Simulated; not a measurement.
Ti6Ge5 — quadrupolar parameters

The cell is a Materials Project structure (computed, not necessarily an observed phase), atoms as given.

```cif
data_structure
_symmetry_space_group_name_H-M 'P 1'
_symmetry_Int_Tables_number 1
_cell_length_a 9.6824
_cell_length_b 9.6824
_cell_length_c 7.9349
_cell_angle_alpha 114.184
_cell_angle_beta 114.184
_cell_angle_gamma 31.274
_cell_volume 349.49
loop_
_atom_site_label
_atom_site_type_symbol
_atom_site_fract_x
_atom_site_fract_y
_atom_site_fract_z
_atom_site_occupancy
Ti1 Ti 0.85791 0.85791 0.97073 1
Ti2 Ti 0.14209 0.14209 0.02927 1
Ti3 Ti 0.64157 0.64157 0.25379 1
Ti4 Ti 0.35843 0.35843 0.74621 1
Ti5 Ti 0.56277 0.56277 0.80470 1
Ti6 Ti 0.43723 0.43723 0.19530 1
Ti7 Ti 0.93719 0.93719 0.67905 1
Ti8 Ti 0.06281 0.06281 0.32095 1
Ti9 Ti 0.44161 0.94142 0.69162 1
Ti10 Ti 0.05858 0.55839 0.30838 1
Ti11 Ti 0.55839 0.05858 0.30838 1
Ti12 Ti 0.94142 0.44161 0.69162 1
Ge13 Ge 0.71090 0.71090 0.01003 1
Ge14 Ge 0.28910 0.28910 0.98997 1
Ge15 Ge 0.78905 0.78905 0.58800 1
Ge16 Ge 0.21095 0.21095 0.41200 1
Ge17 Ge 0.93211 0.93211 0.33447 1
Ge18 Ge 0.06789 0.06789 0.66553 1
Ge19 Ge 0.56807 0.56807 0.47051 1
Ge20 Ge 0.43193 0.43193 0.52949 1
Ge21 Ge 0.75031 0.24969 0.00000 1
Ge22 Ge 0.24969 0.75031 0.00000 1
```

Atom numbers follow the list; atoms alike are taken as one site, whose name carries the number of the first.

The numbers come from a DFT calculation (PBE, plane waves and PAW (field gradients read without the response of the frozen cores, which leaves them typically 4 to 6 % off), scalar-relativistic, 420 eV cutoff, Γ-centred 6×6×4 k-points, Fermi–Dirac smearing 0.05 eV).

Conventions: |V_zz| ≥ |V_yy| ≥ |V_xx|, η = (V_xx − V_yy)/V_zz, C_Q = eQV_zz/h. ν_Q = 3|C_Q|/[2I(2I − 1)].

Ti-47: I = 5/2, Q = 302.0 mb; 73Ge: I = 9/2, Q = -196.0 mb. Q values from Pyykkö, Mol. Phys. 116, 1328 (2018).

Problem. What field gradients does the calculation give at each kind of site?

Solution. 

| site | atoms (order as listed) | first shell | C_Q (MHz) | η | ν_Q (MHz) |
| --- | --- | --- | --- | --- | --- |
| Ti1 | 1, 2 | 7 Ge at 2.62–2.94 Å; also 7 Ti at 3.15–3.23 Å | 15.2 | 0.47 | 2.29 |
| Ti3 | 3, 4 | 7 Ge at 2.62–2.95 Å; also 7 Ti at 3.15–3.23 Å | 15.2 | 0.48 | 2.28 |
| Ti5 | 5, 6 | 7 Ge at 2.49–2.85 Å; also 4 Ti at 3.15–3.18 Å | -18.1 | 0.67 | 2.72 |
| Ti7 | 7, 8 | 7 Ge at 2.48–2.85 Å; also 4 Ti at 3.15–3.18 Å | -18.0 | 0.66 | 2.71 |
| Ti9 | 9, 10, 11, 12 | 6 Ge at 2.58–2.73 Å, 2 Ti at 2.61 Å | -22.9 | 0.91 | 3.44 |
| Ge13 | 13, 14 | 9 Ti at 2.54–2.94 Å, 2 Ge at 3.03 Å | 50.5 | 0.57 | 2.11 |
| Ge15 | 15, 16 | 9 Ti at 2.54–2.95 Å, 2 Ge at 3.03 Å | 51.1 | 0.56 | 2.13 |
| Ge17 | 17, 18 | 7 Ti at 2.48–2.85 Å, 3 Ge at 2.77–3.03 Å; also 2 Ge at 3.47 Å | 51.6 | 0.13 | 2.15 |
| Ge19 | 19, 20 | 7 Ti at 2.49–2.85 Å, 3 Ge at 2.77–3.03 Å; also 2 Ge at 3.47 Å | 51.5 | 0.13 | 2.15 |
| Ge21 | 21, 22 | 2 Ge at 2.61 Å, 8 Ti at 2.65–2.87 Å | 45.1 | 0.81 | 1.88 |

At Ge17 and Ge19 V_zz points along its shortest bond, to Ti (within 11°) in each case.

The run finds no gap above 0.1 eV (a metal, or nearly one), so the gradients can move by 10 % or more with the k-mesh.

Run time: the run behind this (22 atoms in its input) needed 2.2 min of wall time on one thread of Intel Xeon 6975P-C (Granite Rapids), with a peak memory of 2.1 GiB. Command: `dft run input.yaml --threads 1 --pin off --max-ram 3072MiB --backend cpu --events-out ev --progress --plain --runs-dir out`. The host was shared with other jobs. The program was a development build.
